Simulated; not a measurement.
Ga2Cu: strain energy, fitted

Ga2Cu, P4/mmm, a = 2.820 Å, c = 5.734 Å. The structure is a COD entry; whether it is the stable form wasn't checked. The program: r2SCAN, PAW, 500 eV, Γ-centred 18×18×10 mesh on 3 atoms, Gaussian smearing 0.10 eV; no spin polarisation. Series: shear of c along a, cell held, atoms relaxed; x is the strain in per cent (engineering shear). y is the free energy over the unstrained cell, V0 = 15.203 Å³/atom. Symmetry makes y even in x.

| x (%) | y (meV/atom) |
| --- | --- |
| 0.0 | 0.00 |
| 1.5 | 0.57 |
| 3.0 | 2.27 |
| 4.5 | 4.96 |
| 6.0 | 8.60 |
| 9.0 | ? |

**Question.** Fit y = c2 x² + c4 x⁴ to the other rows, turn c2 into a modulus, and predict the missing energy.

**Answer.** Least squares on the rows shown. y = 0.25425 x² − 0.00042887 x⁴. In eV per unit strain² c2 is 2.542; this is the shear stiffness (E = ½ C V0 γ²): 2 × 2.542 × 160.2 / (15.203) = 54 GPa. At x = 9.0 the fit asked for gives 17.78 meV/atom. The run gave 18.54 meV/atom, so the fit is 0.76 meV/atom too low, 4.1 % of the span of the series, against an rms of 0.01 meV/atom on the fitted rows. The row lies outside the fitted range. With a term in x⁶ added, a fit to the same known rows predicts 19.71 meV/atom, which misses by about as much or more on the other side: the known rows don't fix the higher terms.

Wall time of the runs with 3 atoms in the input, where recorded: r2SCAN single point, 29 s; r2SCAN relaxation (5 runs), 4.8 to 7 min each. They ran on one thread of virtual AMD Turin (Zen 5). Each time covers all that its run computed. The hosts were shared with other jobs. The program was a development build.
